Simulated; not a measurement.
# Relaxing CaHClO

Theory: DFT PBE, scalar-relativistic, plane waves, PAW. Cutoff 420 eV, Γ-centred k mesh, Gaussian smearing, no spin polarisation in the final step.

The start is a database structure of CaHClO, space group P6_3mc (No. 186).

```yaml
crystal:
  lattice:
    - [3.86984, 0.00000, 0.00000]
    - [-1.93492, 3.35138, 0.00000]
    - [0.00000, 0.00000, 9.80983]
  atoms:
    - { symbol: Ca, position: [0.33333, 0.66667, 0.00007] }
    - { symbol: Ca, position: [0.66667, 0.33333, 0.50007] }
    - { symbol: H, position: [0.00000, 0.00000, 0.16694] }
    - { symbol: H, position: [0.00000, 0.00000, 0.66694] }
    - { symbol: Cl, position: [0.33333, 0.66667, 0.31667] }
    - { symbol: Cl, position: [0.66667, 0.33333, 0.81667] }
    - { symbol: O, position: [0.00000, 0.00000, 0.06812] }
    - { symbol: O, position: [0.00000, 0.00000, 0.56812] }
```

Steps on the 6×6×4 mesh (8 atoms). 5 of 10 steps are shown, and the free energy counts from the last. Trial steps that were taken back and renewals of the plane-wave basis can be among the rows.

```
step  ΔF (meV/atom) V (Å³/atom) P (GPa) largest force component (eV/Å)
   1            2.3        15.90     1.37                           0.302
   2            1.4        16.44    -0.04                           0.125
   3            1.0        16.38    -0.07                           0.029
   8            0.0        16.40     0.08                           0.002
  10            0.0        16.43     0.01                           0.001
```

A final relaxation ran on a 6×6×4 mesh. The relaxed crystal, P6_3mc (No. 186):

```
Ca H Cl O
1.0
     3.88395    0.00000    0.00000
    -1.94198    3.36360    0.00000
     0.00000    0.00000   10.06389
Ca H Cl O
2 2 2 2
Cartesian
  0.0000 2.2424 10.0557
  1.9420 1.1212 5.0237
  0.0000 0.0000 1.6566
  0.0000 0.0000 6.6885
  0.0000 2.2424 3.2240
  1.9420 1.1212 8.2560
  0.0000 0.0000 0.6808
  0.0000 0.0000 5.7128
```

For CaHClO, the volume per atom is 16.43 Å³. The density is 2.34 g/cm³. The energy over the elements is -2.147 eV/atom. The gap on the 6×6×4 mesh is 5.29 eV.

Energies over the elements count from the elements' standard structures at the same level (Cl₂, H₂, O₂ as molecules), with no empirical corrections.

The final run used a 6×6×4 mesh on its 8-atom cell and 0.02 eV smearing.

A structure relaxed within its symmetry needn't be a true minimum.

Cost: 2 runs of about 1.1 core-minutes in all, on AMD EPYC 7R32 (Zen 2) (shared hosts).